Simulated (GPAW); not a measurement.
Runs of GPAW 26.7.0 on As. The structure is trigonal, space group R-3m (No. 166). The conventional cell has a = 3.762 Å, b = 3.762 Å, c = 10.542 Å, α = 90.00°, β = 90.00°, γ = 120.00°. Around As (site symmetry 3m) lie 3 As at 2.51 Å. 

```tsv
task	level	potentials or basis	cell	k mesh	cutoff (eV)	maxiter	hybrids on these orbitals	symmetry	oneshot functional	ranks	mesh quality	gap on the mesh (eV)	pressure (GPa)	relaxed volume (Å³/atom)	largest force (eV/Å)
one-shot levels of the hybrid HSE06	PBE	GPAW PAW data sets (gpaw-data 1.2.1), pw	as given	4 × 4 × 4	500	150	["HSE06", "YS-PBE0", "B3LYP"]	point_group=False	HSE06	-	coarse	0.09	(b)	-	0.13
single point	PBE0	GPAW PAW data sets (gpaw-data 1.2.1), pw	as given	3 × 3 × 3	500	60	-	point_group=False	-	4	coarse	2.20	-	-	0.22
relaxation of cell and atoms	r2SCAN	GPAW PAW data sets (gpaw-data 1.2.1), pw	relaxed	6 × 6 × 6	600	150	-	-	-	-	not flagged	none	0.0	22.05	0.03
relaxation of cell and atoms	PBEsol+D3	PAW data sets generated in the run's folder for this functional, pw	relaxed	6 × 6 × 6	600	150	-	-	-	-	not flagged	none	-0.1	20.66	0.01
single point	HSE06	GPAW PAW data sets (gpaw-data 1.2.1), pw	as given	3 × 3 × 3	500	60	-	point_group=False	-	4	coarse	1.61	-	-	(a)
```

Alike in all rows: no spin polarisation; smearing fermi-dirac 0.05 eV.

Problem. Estimate the missing entries.

Solution. (a) 0.20; (b) 3.9.

Caveats: some runs use coarse meshes; the PAW data sets were made with another functional, which shifts forces and pressure a little (some runs); exact exchange converges slowly with the k mesh, and this mesh is small (some runs); an odd mesh through Γ misses points on the zone boundary, where band edges often lie (some runs); the real-space grid changes only in steps as the cell moves (some runs); the cutoff is short for stress and forces, so pressures can be off by a GPa or more (some runs); energy and the plain gap are those of the semilocal run (some runs); the hybrids' values are one shot on its orbitals and mesh (some runs).

A k mesh can miss the band edges, and the runs leave out spin-orbit coupling on As.

A gap of «none» marks a metal or a gap under the smearing width.

Run times: 5 timed runs behind this (inputs of 2 atoms) took 2.9 to 11 min of wall time each (median 4.1 min), on 1 to 4 threads or MPI ranks of Arm Neoverse V1 or Arm Neoverse V2. Among them: PBEsol+D3 cell relaxation, 2.9 min on one thread; HSE06 single point, 3.6 min on 4 MPI ranks; PBE0 single point, 4.1 min on 4 MPI ranks; r2SCAN cell relaxation, 11 min on one thread. Each time covers all that its run computed. The hosts were shared with other jobs.
